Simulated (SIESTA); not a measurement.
**NbC (Niobocarbide) in SIESTA: the effect of basis**

NbC (Niobocarbide):

```xyz
2
Lattice="0.0000 2.2346 2.2346 2.2346 0.0000 2.2346 2.2346 2.2346 0.0000" Properties=species:S:1:pos:R:3 pbc="T T T"
Nb    0.0000    0.0000    0.0000
C     2.2346    2.2346    2.2346
```

Alike in all runs:

```yaml
Program: SIESTA 5.4.2
Task: single point
Functional: PBE
Potentials_or_basis: PseudoDojo 0.4 standard (PBE files)
Grid_cutoff: 800 Ry
Energy_shift: 0.003 Ry
k_mesh: 10 × 10 × 10
Occupations: fermi-dirac, width 0.05 eV
Spin: no spin polarisation
```

**Question.** One run gave: pressure 10.6 GPa. Which basis did it use?
A. DZ
B. DZDP
C. TZP
D. DZP
E. TZDP

**Answer.** A.

```tsv
basis	pressure (GPa)
SZ	9.2
SZP	7.6
DZ	10.6
DZP	7.6
DZDP	7.5
TZP	5.8
TZDP	6.2
```

Caveats: the basis of atomic orbitals isn't converged, which shifts pressures, moduli and gaps; the basis has no polarisation orbitals (some runs).

Run times: 7 timed runs behind this (PBE single point; inputs of 2 atoms) took 23 s to 3.3 min of wall time each (median 79 s), on one thread of Intel Xeon 6975P-C (Granite Rapids). The hosts were shared with other jobs, which can slow a run.
